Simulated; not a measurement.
The system is PtS2.

```
Pt S
1.0
     3.54320    0.00000    0.00000
    -1.77160    3.06850    0.00000
     0.00000    0.00000    5.03880
Pt S
1 2
Direct
  0.00000 0.00000 0.00000
  0.66667 0.33333 0.77300
  0.33333 0.66667 0.22700
```

| Quantity | Value |
| --- | --- |
| Program | unnamed code |
| Task | relaxation of cell and atoms |
| Functional | HSE06 |
| Potentials or basis | built-in PAW |
| Cutoff | 420 eV (not typed: the program's choice for these potentials) |
| k mesh | 6 × 6 × 4 |
| Occupations | fermi-dirac, width 0.05 eV |
| Spin | no spin polarisation |

At the start: volume 18.26 Å³/atom.

Q: Where does the relaxation end?

A: It ends after 17 steps and the volume is 23.47 Å³/atom (+28.5 %); space group P-3m1 (No. 164, to 0.05 Å).

The path:
| step | energy change (eV) | largest force (eV/Å) | volume (Å³) |
| --- | --- | --- | --- |
| 1 | 0.0000 | 0.8858 | 54.78 |
| 2 | -0.0850 | 0.2103 | 57.56 |
| 3 | -0.1065 | 0.0025 | 60.65 |
| 4 | -0.1163 | 0.0614 | 62.42 |
| 5 | -0.1166 | 0.0054 | 62.30 |
| 6 | -0.1243 | 0.0079 | 62.30 |
| 7 | -0.1279 | 0.0058 | 63.51 |
| 8 | -0.1321 | 0.0320 | 65.98 |
| 9 | -0.1326 | 0.0068 | 66.86 |
| 10 | -0.1325 | 0.0137 | 67.93 |
| 11 | -0.1326 | 0.0013 | 67.80 |
| 12 | -0.1345 | 0.0020 | 67.80 |
| 13 | -0.1346 | 0.0011 | 68.55 |
| 14 | -0.1346 | 0.0133 | 70.00 |
| 15 | -0.1345 | 0.0015 | 70.30 |
| 16 | -0.1345 | 0.0003 | 70.42 |
| 17 | -0.1350 | 0.0003 | 70.42 |

Final structure:
```xyz
3
Lattice="3.5272 0.0000 0.0000 -1.7636 3.0547 0.0000 0.0000 0.0000 6.5355" Properties=species:S:1:pos:R:3 pbc="T T T"
Pt    0.0000    0.0000    0.0000
S     1.7636    1.0182    5.3115
S     0.0000    2.0364    1.2240
```

Caveat: the volume moved by over 15 %; the plane-wave basis is chosen anew once the cell has moved, so the energies of steps on either side of that aren't comparable; this functional lacks dispersion, which binds the layers, so the pressure and a relaxed spacing across them are unreliable, and here the layers came unbound; the PAW data sets come from PBE, with cores solved anew for the run's functional, which leaves a small shift of forces and pressure.

The HSE06 cell relaxation behind this (3 atoms in its input) took 4.2 min on one NVIDIA H100 GPU, with 2 threads of AMD EPYC 7R13 (Zen 3). The host was shared, so the time is rough. The program was a development build.
